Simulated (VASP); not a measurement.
# HfO2 (Fm-3m) in VASP: notebook

Runs on HfO2. Level: PBE. Tasks: single point.

All numbers are computed with VASP 6.6.1; they aren't measurements. Logs are shortened: lines on timing, memory, paths and dates and some standing lists are left out, and cuts for length are marked.

## (1) Starting point

Symmetry: Fm-3m, No. 225, cubic system. The conventional cell has a = 5.115 Å, b = 5.115 Å, c = 5.115 Å, α = 90.00°, β = 90.00°, γ = 90.00°. Around Hf (site symmetry m-3m) lie 8 O at 2.21 Å. O (site symmetry -43m) is surrounded by 4 Hf at 2.21 Å.

Measurements of this composition are mostly on another form, of space group No. 14.

## (2) Single point, PBE

File INCAR:

```
ADDGRID  = False        
ALGO     = Normal         # electronic algorithm
EDIFF    = 1E-7           # SCF threshold, eV
ENCUT    = 500            # plane-wave cutoff, eV
GGA      = PE             # functional
ISIF     = 2              # what is computed and relaxed
ISMEAR   = 0              # smearing method
LASPH    = True           # aspherical terms in the spheres
LCHARG   = False          # write CHGCAR
LREAL    = False          # projectors in reciprocal space
LWAVE    = False          # write WAVECAR
NELM     = 100            # most SCF steps
PREC     = Accurate       # precision mode
SIGMA    = 0.05           # smearing width, eV
```

File KPOINTS:

```
k-points
0
Gamma
  5 5 5
```

File POSCAR:

```
HfO2
1.0
    0.0000000000      2.5575000000      2.5575000000
    2.5575000000      0.0000000000      2.5575000000
    2.5575000000      2.5575000000      0.0000000000
Hf O
1 2
Direct
    0.0000000000      0.0000000000      0.0000000000
    0.7500000000      0.7500000000      0.7500000000
    0.2500000000      0.2500000000      0.2500000000
```

Potentials or basis: VASP PAW PBE potentials, release 64 (Hf_pv, O).

On the command line:

```console
> cat potpaw_PBE.64/Hf_pv/POTCAR potpaw_PBE.64/O/POTCAR > POTCAR
> mpirun -np 1 vasp_std > vasp.out
```

OUTCAR:

```text
EDIFF = 1E-7
   ENCUT = 500
   GGA = PE
   ISIF = 2
   ISMEAR = 0
   LASPH = True
   LREAL = False
   NELM = 100
   PREC = Accurate

 Found     10 irreducible k-points:

 Following reciprocal coordinates:
            Coordinates               Weight
  0.000000  0.000000  0.000000      1.000000
  0.200000  0.000000  0.000000      8.000000
  0.400000  0.000000  0.000000      8.000000
  0.200000  0.200000  0.000000      6.000000
  0.400000  0.200000  0.000000     24.000000
 -0.400000  0.200000  0.000000     24.000000
   k-points           NKPTS =     10   k-points in BZ     NKDIM =     10   number of bands    NBANDS=     15
   number of dos      NEDOS =    301   number of ions     NIONS =      3
   total plane-waves  NPLWV =  21952
   dimension x,y,z NGX =    28 NGY =   28 NGZ =   28
   dimension x,y,z NGXF=    56 NGYF=   56 NGZF=   56
   ions per type =               1   2
   NGX,Y,Z   is equivalent  to a cutoff of  12.87, 12.87, 12.87 a.u.
   NGXF,Y,Z  is equivalent  to a cutoff of  25.74, 25.74, 25.74 a.u.
 SYSTEM =  unknown system
   PREC   = accura    normal or accurate (medium, high low for compatibility)
   ISTART =      0    job   : 0-new  1-cont  2-samecut
   ICHARG =      2    charge: 1-file 2-atom 10-const
   ISPIN  =      1    spin polarized calculation?
   LNONCOLLINEAR =      F non collinear calculations
   LSORBIT =      F    spin-orbit coupling
   LASPH  =      T    aspherical Exc in radial PAW
   ENCUT  =  500.0 eV  36.75 Ry    6.06 a.u.   6.59  6.59  6.59*2*pi/ulx,y,z
   NELM   =    100;   NELMIN=  2; NELMDL= -5     # of ELM steps
   EDIFF  = 0.1E-06   stopping-criterion for ELM
   LREAL  =      F    real-space projection
   EDIFFG = 0.1E-05   stopping-criterion for IOM
   NSW    =      0    number of steps for IOM
   IBRION =     -1    ionic relax: 0-MD 1-quasi-New 2-CG
   NFREE  =      0    steps in history (QN), initial steepest desc. (CG)
   ISIF   =      2    stress and relaxation
   ISYM   =      2    0-nonsym 1-usesym 2-fastsym
   POTIM  = 0.5000    time-step for ionic-motion
   TEBEG  =    0.0;   TEEND  =   0.0 temperature during run
   PSTRESS=    0.0 pullay stress
   NELECT =      22.0000    total number of electrons
   NUPDOWN=      -1.0000    fix difference up-down
   EMIN   =  10.00;   EMAX   =-10.00  energy-range for DOS
   EFERMI =   0.00;   METHOD = LEGACY
   ISMEAR =     0;   SIGMA  =   0.05  broadening in eV -4-tet -1-fermi 0-gaus
   EFERMI_NEDOS =   21; number of points for ismear=-14 and -15
   IALGO  =     38    algorithm
   IMIX   =      4    mixing-type and parameters
     AMIX     =   0.40;   BMIX     =  1.00
     AMIX_MAG =   1.60;   BMIX_MAG =  1.00
  volume/ion in A,a.u.               =      11.15        75.26
  Fermi-wavevector in a.u.,A,eV,Ry     =   1.423607  2.690227 27.574337  2.026657
  Thomas-Fermi vector in A             =   2.544186
   LORBIT       =      0    0 simple, 1 ext, 2 COOP (PROOUT), +10 PAW based schemes
   GGA     = PE    functional components
   LHFCALC =     F    Hartree Fock is set to
   AEXX    =    0.0000 exact exchange contribution
   IVDW    =     0    specifies the selected vdW correction
   LEPSILON=     F    determine dielectric tensor
   LRPA    =     F    only Hartree local field effects (RPA)
 non-spin polarized calculation
 Gauss-broadening in eV      SIGMA  =   0.05
  energy-cutoff  :      500.00
  volume of cell :       33.46
 maximum number of plane-waves:       872
 NGX is ok and might be reduce to    28
   NGX = 13   NGY = 13   NGZ = 13

 number of electron      21.9999993 magnetization

 Free energy of the ion-electron system (eV)
  ---------------------------------------------------
  ext. energy  EPLUGINS =         0.00000000
  ---------------------------------------------------
  free energy    TOTEN  =       -30.23356632 eV

  energy without entropy =      -30.23356632  energy(sigma->0) =      -30.23356632

 E-fermi :   4.0886     XC(G=0): -11.6972

 val. band max:        3.8632002634   @ k =  -0.4000   0.4000   0.0000
 cond. band min:       7.8696752451   @ k =   0.0000   0.0000   0.0000
 fundamental gap:      4.0064749817
 Fermi energy:         4.0885502376

 k-point     1 :       0.0000    0.0000    0.0000
  band No.  band energies     occupation
      1     -25.7559      2.00000
      2     -25.7559      2.00000
      3     -25.7559      2.00000
      4     -14.5132      2.00000
      5     -11.6117      2.00000
      6      -1.1272      2.00000
      7      -1.1272      2.00000
      8      -1.1272      2.00000
      9       3.4605      2.00000
     10       3.4606      2.00000
     11       3.4606      2.00000
     12       7.8697      0.00000
     13       7.8697      0.00000
     14       9.6797      0.00000
     15      14.1457      0.00000

 k-point     2 :       0.2000    0.0000    0.0000
  band No.  band energies     occupation
      1     -25.8932      2.00000
      2     -25.7712      2.00000
      3     -25.7712      2.00000
      4     -14.0548      2.00000
      5     -11.9651      2.00000
      6      -0.7798      2.00000
      7      -0.7798      2.00000
      8      -0.2062      2.00000
      9       2.4737      2.00000
     10       2.8804      2.00000
     11       2.8804      2.00000
     12       8.4142      0.00000
     13       8.4142      0.00000
     14      10.8473      0.00000
     15      12.9843      0.00000

 k-point     3 :       0.4000    0.0000    0.0000
  band No.  band energies     occupation
      1     -26.1024      2.00000
      2     -25.7959      2.00000
      3     -25.7959      2.00000
      4     -13.3917      2.00000
      5     -12.3171      2.00000
      6      -0.2076      2.00000
      7      -0.2076      2.00000
      8       1.1676      2.00000
      9       1.2503      2.00000
     10       2.3090      2.00000
     11       2.3090      2.00000
     12       8.6141      0.00000
     13       8.6141      0.00000
     14      10.6996      0.00000
     15      13.1753      0.00000

 k-point     4 :       0.2000    0.2000    0.0000
  band No.  band energies     occupation
      1     -25.9035      2.00000
      2     -25.7937      2.00000
      3     -25.7937      2.00000
      4     -13.8798      2.00000
      5     -12.0880      2.00000
      6      -0.7162      2.00000
      7      -0.7162      2.00000
      8       0.3563      2.00000
      9       0.9238      2.00000
     10       3.4566      2.00000
     11       3.4566      2.00000
     12       8.3319      0.00000
     13       8.4547      0.00000
     14      11.4255      0.00000
     15      12.9550      0.00000

 k-point     5 :       0.4000    0.2000    0.0000
  band No.  band energies     occupation
      1     -26.0507      2.00000
      2     -25.8464      2.00000
      3     -25.8206      2.00000
      4     -13.2060      2.00000
      5     -12.4603      2.00000
      6      -0.5682      2.00000
      7      -0.1567      2.00000
      8       0.0667      2.00000
      9       1.9423      2.00000
     10       2.8295      2.00000
     11       2.8798      2.00000
     12       8.5797      0.00000
     13       8.7597      0.00000
     14      11.1418      0.00000
     15      12.3387      0.00000

 k-point     6 :      -0.4000    0.2000    0.0000
  band No.  band energies     occupation
      1     -26.0858      2.00000
      2     -25.9024      2.00000
      3     -25.8148      2.00000
      4     -13.0424      2.00000
      5     -12.4692      2.00000
      6      -0.7389      2.00000
      7       0.1865      2.00000
      8       0.3912      2.00000
      9       1.7712      2.00000
     10       2.4438      2.00000
     11       2.9685      2.00000
     12       8.4377      0.00000
     13       9.0270      0.00000
     14      10.8326      0.00000
     15      11.9659      0.00000

 [... further k-points ...]

------------------------ aborting loop because EDIFF is reached ----------------------------------------

  FORCE on cell =-STRESS in cart. coord.  units (eV):
  Direction    XX          YY          ZZ          XY          YZ          ZX
  --------------------------------------------------------------------------------------
  -------------------------------------------------------------------------------------
  Total       -1.2695718     -1.2695718     -1.2695718     -0.0000000     -0.0000000      0.0000000
  in kB      -60.7982271    -60.7982271    -60.7982271     -0.0000000     -0.0000000      0.0000000
  external PRESSURE =     -60.7982271 kB  Pullay stress =       0.0000000 kB

 VOLUME and BASIS-vectors are now :
 -----------------------------------------------------------------------------
  energy-cutoff  :      500.00
  volume of cell :       33.46
      direct lattice vectors                 reciprocal lattice vectors
     0.000000000  2.557500000  2.557500000    -0.195503421  0.195503421  0.195503421
     2.557500000  0.000000000  2.557500000     0.195503421 -0.195503421  0.195503421
     2.557500000  2.557500000  0.000000000     0.195503421  0.195503421 -0.195503421

 POSITION                                       TOTAL-FORCE (eV/Angst)
 -----------------------------------------------------------------------------------
      0.00000      0.00000      0.00000         0.000000      0.000000      0.000000
      3.83625      3.83625      3.83625        -0.000000     -0.000000     -0.000000
      1.27875      1.27875      1.27875         0.000000      0.000000      0.000000
 -----------------------------------------------------------------------------------
    total drift:                                0.000000      0.000000      0.000000

  FREE ENERGIE OF THE ION-ELECTRON SYSTEM (eV)
  ---------------------------------------------------
  free  energy   TOTEN  =       -30.2335663224 eV

  energy  without entropy=      -30.2335663224  energy(sigma->0) =      -30.23356632
```

It took 16 s on 1 thread of AMD EPYC 7R43 (Zen 3), shared host; peak memory 0.11 GiB.

These settings aren't checked as converged: the numbers below hold their error.

Results:

- Free energy: -30.2336 eV
- Pressure: -6.1 GPa
- Band gap on the k mesh: 4.01 eV, indirect (least direct gap 4.33 eV)

Caveat: the k mesh is coarse (spacing up to 0.43 Å⁻¹), so the values aren't converged; spin-orbit coupling is left out, which moves the levels of the heavy elements; an odd mesh through Γ misses points on the zone boundary, where band edges often lie.

## (3) Single point, PBE

INCAR is that of step 2.

KPOINTS is that of step 2.

File POSCAR:

```
HfO2
1.0
    0.0000000000      2.5575000000      2.5575000000
    2.5575000000      0.0000000000      2.5575000000
    2.5575000000      2.5575000000      0.0000000000
Hf O
1 2
Direct
    0.0043290000      0.0365390000     -0.0536760000
    0.7378460000      0.7681010000      0.7539370000
    0.2618940000      0.2143190000      0.2323620000
```

Potentials or basis: VASP PAW PBE potentials, release 64 (Hf_pv, O).

On the command line:

```console
> cat potpaw_PBE.64/Hf_pv/POTCAR potpaw_PBE.64/O/POTCAR > POTCAR
> mpirun -np 1 vasp_std > vasp.out
```

It took 77 s on 1 thread of AMD EPYC 7R43 (Zen 3), shared host; peak memory 0.14 GiB.

The run converged, but some of its settings lie outside the range that counts as converged, so its numbers aren't taken as properties of the crystal.

What came out:

| Item | Value |
| --- | --- |
| Free energy | -30.0241 eV |
| Pressure | -2.1 GPa |
| Largest force | 1.724 eV/Å |
| Band gap on the k mesh | 3.87 eV, indirect (least direct gap 3.93 eV) |

Caveat: the k mesh is coarse (spacing up to 0.43 Å⁻¹), so the values aren't converged; spin-orbit coupling is left out, which moves the levels of the heavy elements; an odd mesh through Γ misses points on the zone boundary, where band edges often lie.

## (4) Single point, PBE

INCAR, as its differences from that of step 3:

```diff
@@ -3,3 +3,3 @@
 EDIFF    = 1E-7           # SCF threshold, eV
-ENCUT    = 500            # plane-wave cutoff, eV
+ENCUT    = 600            # plane-wave cutoff, eV
 GGA      = PE             # functional
```

KPOINTS is that of step 3.

File POSCAR:

```
HfO2
1.0
    0.0000000000      2.5575000000      2.5575000000
    2.5575000000      0.0000000000      2.5575000000
    2.5575000000      2.5575000000      0.0000000000
Hf O
1 2
Direct
    0.0000000000      0.0000000000      0.0000000000
    0.7500000000      0.7500000000      0.7500000000
    0.2500000000      0.2500000000      0.2500000000
```

Potentials or basis: VASP PAW PBE potentials, release 64 (Hf_pv, O).

On the command line:

```console
> cat potpaw_PBE.64/Hf_pv/POTCAR potpaw_PBE.64/O/POTCAR > POTCAR
> mpirun -np 1 vasp_std > vasp.out
```

OUTCAR:

```text
EDIFF = 1E-7
   ENCUT = 600
   GGA = PE
   ISIF = 2
   ISMEAR = 0
   LASPH = True
   LREAL = False
   NELM = 100
   PREC = Accurate

 Found     10 irreducible k-points:

 Following reciprocal coordinates:
            Coordinates               Weight
  0.000000  0.000000  0.000000      1.000000
  0.200000  0.000000  0.000000      8.000000
  0.400000  0.000000  0.000000      8.000000
[... 189 lines left out ...]

  FORCE on cell =-STRESS in cart. coord.  units (eV):
  Direction    XX          YY          ZZ          XY          YZ          ZX
  --------------------------------------------------------------------------------------
  -------------------------------------------------------------------------------------
  Total       -1.3022102     -1.3022102     -1.3022102     -0.0000000     -0.0000000      0.0000000
  in kB      -62.3612407    -62.3612407    -62.3612407     -0.0000000     -0.0000000      0.0000000
  external PRESSURE =     -62.3612407 kB  Pullay stress =       0.0000000 kB

 VOLUME and BASIS-vectors are now :
 -----------------------------------------------------------------------------
  energy-cutoff  :      600.00
  volume of cell :       33.46
      direct lattice vectors                 reciprocal lattice vectors
     0.000000000  2.557500000  2.557500000    -0.195503421  0.195503421  0.195503421
     2.557500000  0.000000000  2.557500000     0.195503421 -0.195503421  0.195503421
     2.557500000  2.557500000  0.000000000     0.195503421  0.195503421 -0.195503421

 POSITION                                       TOTAL-FORCE (eV/Angst)
 -----------------------------------------------------------------------------------
      0.00000      0.00000      0.00000        -0.000000     -0.000000      0.000000
      3.83625      3.83625      3.83625        -0.000000     -0.000000     -0.000000
      1.27875      1.27875      1.27875         0.000000      0.000000      0.000000
 -----------------------------------------------------------------------------------
    total drift:                                0.000000     -0.000000      0.000000

  FREE ENERGIE OF THE ION-ELECTRON SYSTEM (eV)
  ---------------------------------------------------
  free  energy   TOTEN  =       -30.2388332947 eV

  energy  without entropy=      -30.2388332947  energy(sigma->0) =      -30.23883329
```

OSZICAR:

```text
N       E                     dE             d eps       ncg     rms          rms(c)
DAV:   1     0.107480771573E+03    0.10748E+03   -0.14064E+04   300   0.162E+03
DAV:   2    -0.320768959496E+02   -0.13956E+03   -0.13385E+03   384   0.341E+02
DAV:   3    -0.360446669263E+02   -0.39678E+01   -0.39653E+01   384   0.562E+01
DAV:   4    -0.360651440373E+02   -0.20477E-01   -0.20476E-01   384   0.439E+00
DAV:   5    -0.360653424691E+02   -0.19843E-03   -0.19843E-03   391   0.383E-01    0.453E+01
DAV:   6    -0.303906797227E+02    0.56747E+01   -0.30996E+01   335   0.386E+01    0.416E+01
DAV:   7    -0.302802873366E+02    0.11039E+00   -0.78830E-01   356   0.821E+00    0.284E+01
DAV:   8    -0.302517226365E+02    0.28565E-01   -0.27629E-01   356   0.545E+00    0.600E+00
DAV:   9    -0.302387799586E+02    0.12943E-01   -0.50168E-02   356   0.205E+00    0.166E+00
DAV:  10    -0.302388538531E+02   -0.73895E-04   -0.50801E-03   379   0.555E-01    0.318E-01
DAV:  11    -0.302388185054E+02    0.35348E-04   -0.34476E-04   363   0.153E-01    0.222E-01
DAV:  12    -0.302388323677E+02   -0.13862E-04   -0.66115E-05   363   0.610E-02    0.718E-02
DAV:  13    -0.302388331645E+02   -0.79672E-06   -0.18035E-06   408   0.110E-02    0.141E-02
DAV:  14    -0.302388333641E+02   -0.19962E-06   -0.98421E-07   342   0.717E-03    0.400E-03
DAV:  15    -0.302388332947E+02    0.69362E-07   -0.77968E-08   220   0.229E-03
   1 F= -.30238833E+02 E0= -.30238833E+02  d E =-.402876E-11
```

It took 23 s on 1 thread of AMD EPYC 7R43 (Zen 3), shared host; peak memory 0.13 GiB.

The run converged, but some of its settings lie outside the range that counts as converged, so its numbers aren't taken as properties of the crystal.

What came out:

* Free energy: -30.2388 eV
* Pressure: -6.2 GPa
* Band gap on the k mesh: 4.01 eV, indirect (least direct gap 4.33 eV)

Caveat: the k mesh is coarse (spacing up to 0.43 Å⁻¹), so the values aren't converged; spin-orbit coupling is left out, which moves the levels of the heavy elements; an odd mesh through Γ misses points on the zone boundary, where band edges often lie.

## (5) For comparison

An earlier run on the cell as given: functional PBE; potentials or basis VASP PAW PBE potentials, release 64 (Hf_pv, O); cutoff 520 eV; k mesh 9 × 9 × 9; occupations fermi-dirac, width 0.05 eV; no spin polarisation.

- Pressure: -6.0 GPa
- Band gap on the k mesh: 3.84 eV, indirect (least direct gap 3.95 eV)
